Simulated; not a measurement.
Level of theory: DFT PBE, scalar-relativistic, plane waves, PAW. Cutoff 420 eV, Γ-centred meshes of about 0.25 Å⁻¹ or finer for metals and 0.3 Å⁻¹ for insulators (2π included), Gaussian smearing. No spin polarisation. Cell and atoms relax within the symmetry of the start, first on a coarse mesh.

One candidate of a structure search for RbBr was built on the sites of a database cell of LuTe (P-6m2), with a guessed size:

```xyz
2
Lattice="4.4007 0.0000 0.0000 -2.2003 3.8111 0.0000 0.0000 0.0000 4.3602" Properties=species:S:1:pos:R:3 pbc="T T T"
Rb    0.0000    2.5407    2.1801
Br    0.0000    0.0000    0.0000
```

Task: Where does the relaxation end?

Result: It goes from P-6m2 at 36.6 Å³/atom to P-6m2 at 43.1 Å³/atom, and is of the tungsten carbide type. Conventional cell: a = 4.778 Å, c = 4.362 Å. Rb is surrounded by 6 Br at 3.52 Å; Br has 6 Rb at 3.52 Å.

```
Rb Br
1.0
     4.77789    0.00000    0.00000
    -2.38894    4.13777    0.00000
     0.00000    0.00000    4.36235
Rb Br
1 1
Direct
  0.00000 0.00000 0.50000
  0.66667 0.33333 0.00000
```

Task: How far does this end lie above the lowest RbBr cell of the search, and what is that cell?

Result: It lies 44 meV/atom above the lowest cell, into which a cell as deposited in COD also relaxes. That cell is of the rock salt type. Space group Fm-3m (No. 225), cubic, a = 7.017 Å. Around Rb lie 6 Br at 3.51 Å; Br has 6 Rb at 3.51 Å. Counting Br atoms around Rb (those within 1.25 times the shortest such distance or 1.15 times the sum of covalent radii), the guess's end and the lowest cell both have Rb 6. The lowest cell has 43.2 Å³/atom and a gap of 4.19 eV on its mesh, against a gap of 3.95 eV for the guess's end. The guess's end came back after random moves of its atoms, so it may be a metastable form.

Kohn–Sham gaps at this level usually fall short of measured ones. Forms with larger cells weren't tried and may lie lower. Some candidate types were left out of the draw beforehand, so a known form may be missing.

Run times: 7 of the runs behind this (PBE cell relaxation; inputs of 2 to 8 atoms) took 5.2 s to 14 min of wall time each (median 12 s), on one thread of Arm Neoverse N1. Launch command: `dft run input.yaml --threads 1 --pin off --max-ram 2560MiB --backend cpu --events-out ev --progress --plain --runs-dir out`. The hosts were shared with other jobs. The program was a development build.
